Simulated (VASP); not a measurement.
Runs of VASP 6.6.1 on Cu2S. It takes space group Fm-3m (No. 225, cubic). Conventional cell: a = 5.553 Å, b = 5.553 Å, c = 5.553 Å, α = 90.00°, β = 90.00°, γ = 90.00°. Cu (site symmetry -43m) has 4 S at 2.40 Å as nearest neighbours. S (site symmetry m-3m) has 8 Cu at 2.40 Å as nearest neighbours. The cell comes from a database or a generator and needn't be the stable form of this composition.

| task | level | potentials or basis | U | cell | k mesh | cutoff (eV) | smearing | LDAUTYPE | hund's J | grid for exact exchange (PRECFOCK) | exchange at q = 0 | monkhorst-Pack mesh | other keys | mesh quality | gap on the mesh (eV) | pressure (GPa) |
| --- | --- | --- | --- | --- | --- | --- | --- | --- | --- | --- | --- | --- | --- | --- | --- | --- |
| density of states | SCAN+ULG+U | VASP PAW PBE potentials, release 64 (Cu, S) | Cu d U = 4.5 eV, J = 1.0 eV | cell strained at random at fixed volume | 8 × 8 × 8 | 520 | tetrahedron | 1 | 1 | - | - | - | MAXMIX = 10 | not flagged | 0.12 | -3.0 |
| single point | LDA | VASP PAW LDA potentials, release 64 (Cu_GW, S_GW) | - | as given | 8 × 8 × 8 | 550 | gaussian 0.1 eV | - | - | - | - | - | - | not flagged | none | -8.9 |
| atomic charges | B3LYP+D2 | VASP PAW PBE potentials, release 64 (Cu, S) | - | as given | 4 × 4 × 4 | 520 | tetrahedron | - | - | Fast | truncated | - | - | coarse | (b) | 2.5 |
| single point | BLYP | VASP PAW PBE potentials, release 64 (Cu, S) | - | as given | 8 × 8 × 8 | 520 | gaussian 0.1 eV | - | - | - | - | - | - | not flagged | none | 9.1 |
| density of states | r2SCAN+D4 | VASP PAW PBE potentials, release 64 (Cu, S) | - | as given | 8 × 8 × 8 | 520 | fermi-dirac 0.1 eV | - | - | - | - | yes | EDIFF = 1e-08; shifted = yes | not flagged | - | (a) |

Alike in all rows: no spin polarisation.

Problem. Fill in the values left out.

Solution. (a) -2.8; (b) 0.79.

Caveats: some runs use coarse meshes; the PAW data sets were made with another functional, which shifts forces and pressure a little (some runs); the run has no spin polarisation (some runs).

A gap of «none» marks a metal or a gap under the smearing width.

Run times: 5 timed runs behind this (inputs of 3 atoms) needed 18 s to 13 min of wall time each (median 4.2 min), on one MPI rank of Intel Xeon 6975P-C (Granite Rapids) or Intel Xeon Platinum 8488C (Sapphire Rapids). Of these: LDA single point, 18 s; BLYP single point, 27 s. Launch command of the longest: `mpirun -np 1 vasp_std > vasp.out`. The times give a sense of scale, and aren't a controlled comparison. The hosts were shared with other jobs.
